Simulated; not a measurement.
Structures of GaSb: which is lowest?

Plane-wave DFT with scalar-relativistic PAW potentials, cutoff 500 eV, Γ-centred meshes chosen by cell and gap, Gaussian smearing with energies taken to zero width. Every cell was relaxed (cell and atoms) in a run of its own, within the symmetry of its start. Functional: r2SCAN.

Relaxed structures (starts from databases or built by putting these elements on another compound's sites):
A. Fmm2, 2 atoms in the computed cell, a = 4.445 Å, b = 8.196 Å, c = 7.563 Å; sites (symmetry × multiplicity) Ga mm2 × 4, Sb mm2 × 4; start: built
B. F-43m, 2 atoms in the computed cell, a = 6.132 Å; sites (symmetry × multiplicity) Ga -43m × 4, Sb -43m × 4; start: database
C. P6_3mc, 4 atoms in the computed cell, a = 4.321 Å, c = 7.130 Å; sites (symmetry × multiplicity) Ga 3m. × 2, Sb 3m. × 2; start: built

Problem. Rank them by energy. Could pressure change the order?

Solution.
```csv
structure,group,E − E(lowest) (meV/atom),V (Å³/atom),gap on mesh (eV)
B,F-43m,0.0,28.83,0.41
C,P6_3mc,12.0,28.82,0.40
A,Fmm2,488,34.45,0.00
```

B is lowest, 12 meV/atom under C. The two lowest differ in volume by under 3 %, too little for a first-order estimate of what pressure does to that pair (other pairs aren't weighed here); with rigid cells even 3 % in favour of the higher one would need about 2 GPa. Other structures may lie lower than all of these, and vibrations aren't counted.

Spin-orbit coupling is left out, which matters for the bands of heavy elements.

Time and hardware: 3 timed runs behind this (r2SCAN cell relaxation; inputs of 2 to 4 atoms) took 6.4 s to 11 min of wall time each, on 1 to 8 threads of Arm Neoverse V2 or Intel Xeon at 2.5 GHz (Skylake/Cascade Lake), where recorded. Launch command of the longest: `dft run input.yaml --threads 1 --pin off --max-ram 2560MiB --backend cpu --events-out ev --progress --plain --runs-dir out`. Some hosts were shared, and the program was a development build.
